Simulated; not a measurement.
# GaSb: moving Ga off its site

GaSb, F-43m, a = 6.118 Å (as given, not relaxed at this level: 0.4 GPa). The program: r2SCAN, PAW, 500 eV, Γ-centred 10×10×10 mesh on 2 atoms, Gaussian smearing 0.05 eV; no spin polarisation.

```xyz
2
Lattice="0.0000 3.0590 3.0590 3.0590 0.0000 3.0590 3.0590 3.0590 0.0000" Properties=species:S:1:pos:R:3 pbc="T T T"
Ga    0.0000    0.0000    0.0000
Sb    4.5885    4.5885    4.5885
```

Atom 1 (Ga) moves by x along the unit vector (0.000, 0.000, 1.000), with its periodic images; all else is held. y is the free energy of the cell over the start, F the force along the path summed over the moved atoms. Symmetry makes y even in x.

| x (Å) | y (meV) | F (eV/Å) |
| --- | --- | --- |
| -0.1000 | 41.17 | 0.82 |
| -0.0500 | 10.32 | 0.41 |
| 0.0000 | 0.00 | 0.00 |
| 0.0125 | 0.65 | -0.10 |
| 0.0250 | 2.58 | -0.21 |
| 0.0375 | ? | ? |
| 0.0625 | 16.12 | -0.52 |
| 0.0750 | 23.19 | -0.62 |
| 0.0875 | 31.55 | -0.72 |

**Question.** Fit y = c2 x² + c4 x⁴ to the energies of the other rows, give the force constant, and predict energy and force of the missing row.

**Answer.** Least squares on the rows shown. y = 4131.7 x² − 1464.7 x⁴. The force constant is 2 c2 = 8.26 eV/Å² (for all images moving together, not for a lone atom). With two atoms in a cubic cell this is the optical mode at Γ without the LO field: ω = 521.5 √(2 c2/μ) = 225 cm⁻¹ for μ = 44.34 u. The force −dy/dx at the missing row is -0.31 eV/Å (computed -0.31). At x = 0.0375 the fit asked for gives 5.81 meV. The run gave 5.81 meV, the same to the digits shown.

Run times: 9 of the runs behind this (r2SCAN single point; inputs of 2 atoms) took 27 to 43 s of wall time each (median 36 s), on one thread of Intel Xeon at 2.5 GHz (Skylake/Cascade Lake) or Intel Xeon at 2.7 GHz. Launch command: `dft run input.yaml --threads 1 --pin off --max-ram 2560MiB --backend cpu --events-out ev --progress --plain --runs-dir out`. The hosts were shared, so the times are rough. The program was a development build.
